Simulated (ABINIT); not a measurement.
The system is LaTe.

```
La Te
1.0
     0.00000    3.21800    3.21800
     3.21800    0.00000    3.21800
     3.21800    3.21800    0.00000
La Te
1 1
Direct
  0.00000 0.00000 0.00000
  0.50000 0.50000 0.50000
```

Base run:

* Program: ABINIT 10.8.3 (patched build)
* Functional: PBE
* Potentials or basis: JTH PAW PBE v2.0
* Cutoff: 544 eV
* k mesh: 7 × 7 × 7
* Occupations: fermi-dirac, width 0.05 eV
* Spin: no spin polarisation

Its results: band gap on the k mesh none (metal or under the smearing width); pressure 1.5 GPa.

Q: After a change of settings the same cell gave: band gap on the k mesh none (metal or under the smearing width); pressure 4.8 GPa. Which change was it?
A. functional from PBE to PBEsol; k mesh from 7 × 7 × 7 to 3 × 3 × 3
B. functional from PBE to rPW86PBE
C. functional from PBE to PBEsol; k mesh from 7 × 7 × 7 to 4 × 4 × 4
D. functional from PBE to HCTH407

A: B.

Caveats: spin-orbit coupling is left out, which moves the levels of the heavy elements; the PAW data sets were made with another functional, which shifts forces and pressure a little (some runs).

Run times: 12 timed runs behind this (inputs of 2 atoms) took 6.5 s to 1.7 min of wall time each (median 71 s), on one thread of Arm Neoverse V2. For example: PBE single point (2 runs), 6.5 to 15 s each; PBE band structure, 1.7 min. The times give a sense of scale, and aren't a controlled comparison. The hosts were shared with other jobs, which can slow a run.
